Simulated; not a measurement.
# In$_{3}$GaN$_{4}$: do energies and stresses tell the same story?

Level of theory: DFT PBEsol, scalar-relativistic, plane waves, PAW.

Plane waves to 420 eV, a k mesh through Γ of 12×12×4 on the computed 8-atom cell and Gaussian smearing (0.10 eV); no spin polarisation.

Relaxed cell: P3m1, a = 3.447 Å, b = 3.447 Å, c = 11.235 Å, α = 90.00°, β = 90.00°, γ = 120.00°, 8 atoms in the primitive cell. Whether it is the stable form of this composition wasn't checked.

Energies at zero smearing and pressures from the stress tensor, at volumes with shape and atoms relaxed:
```csv
V (Å³/atom),E − E(first) (meV/atom),P (GPa)
13.582,0.00,10.21
14.015,-19.93,4.68
14.449,-26.07,0.00
14.882,-20.56,-3.97
15.316,-5.17,-7.32
```

Question: Check P = −dE/dV between neighbouring volumes, and get the bulk modulus from the pressures alone.

Answer: With 1 eV/Å³ = 160.2 GPa:
| middle V (Å³/atom) | −ΔE/ΔV (GPa) | mean P (GPa) |
| --- | --- | --- |
| 13.798 | 7.368 | 7.444 |
| 14.232 | 2.270 | 2.340 |
| 14.665 | -2.040 | -1.985 |
| 15.099 | -5.688 | -5.646 |

The two differ by 0.08 GPa at most. The mean of two end pressures misses the average over a step by about ΔV² P″/12, up to 0.08 GPa here; with that taken off 0.01 GPa remains. Around V = 14.449 Å³/atom, the two neighbours give B = −V ΔP/ΔV = 14.449 × 8.65 / 0.867 = 144.2 GPa, against B0 = 143.4 GPa from the Birch–Murnaghan fit of the energies.

Wall-clock times with 8 atoms in the input, where recorded: PBEsol fixed-volume relaxation (4 runs), 48 to 69 s each; PBEsol single point, 1.8 min; PBEsol cell relaxation, 2 min. They ran on 2 threads of Intel Xeon Platinum 8488C (Sapphire Rapids). This isn't a like-for-like benchmark. The hosts were shared, so the times are rough. The program was a development build.
